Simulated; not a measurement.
# CsAu under changes of volume

One of the cells (38.600 Å³/atom); the others are scaled copies at fixed shape and fractional positions:

```
CELL_PARAMETERS angstrom
4.25800 0.00000 0.00000
0.00000 4.25800 0.00000
0.00000 0.00000 4.25800
ATOMIC_POSITIONS crystal
Au 0.00000 0.00000 0.00000
Cs 0.50000 0.50000 0.50000
```

* Program: an electronic-structure code
* Functional: PBEsol
* Potentials or basis: built-in PAW
* Cutoff: 420 eV (not typed: the program's choice for these potentials)
* k mesh: 6 × 6 × 6
* Occupations: fermi-dirac, width 0.05 eV
* Spin: no spin polarisation

| volume (Å³/atom) | energy over the lowest point (meV/atom) | pressure (GPa) | gap on the mesh (eV) |
| --- | --- | --- | --- |
| 36.284 | 0.00 | -0.1 | 0.80 |
| 37.056 | ? | ? | ? |
| 37.828 | 3.52 | -0.6 | 0.86 |
| 38.600 | 7.07 | -0.8 | 0.89 |
| 39.372 | 11.62 | -1.0 | 0.92 |
| 40.144 | 17.04 | -1.2 | 0.95 |
| 40.916 | 23.21 | -1.4 | 0.97 |

Problem. What does the run at 37.056 Å³/atom give?

Solution. Energy over the lowest point 1.11 meV/atom; pressure -0.4 GPa; gap on the mesh 0.83 eV.

Worked out: A Birch-Murnaghan fit of order 3 (a polynomial in V^(-2/3)) to the other rows has its minimum at 36.08 Å³/atom, just outside them, with B0 = V·E''(V) = 15.0 GPa and B' = 5.3. It gives 1.11 meV/atom at 37.056 Å³/atom, against the run's 1.11, and -dE/dV = -0.4 GPa, against -0.4. A straight line through the other rows of the gap, of slope 1.44 eV per unit of ln V, gives 0.83 eV, against the run's 0.83.

Energies are extrapolated to zero smearing.

Caveats: spin-orbit coupling is left out, which moves the levels of the heavy elements; the PAW data sets come from PBE, with cores solved anew for the run's functional, which leaves a small shift of forces and pressure.

A mesh can miss the band edges.

Cost: 7 timed runs behind this (PBEsol single point; inputs of 2 atoms) took 1.7 to 2.2 s of wall time each (median 1.8 s), on one thread of Intel Xeon at 2.3 GHz. Launch command: `dft run input.yaml --threads 1 --pin off --max-ram 3584MiB --backend cpu --events-out ev --progress --plain --runs-dir out`. The hosts were shared, and the program was a development build.
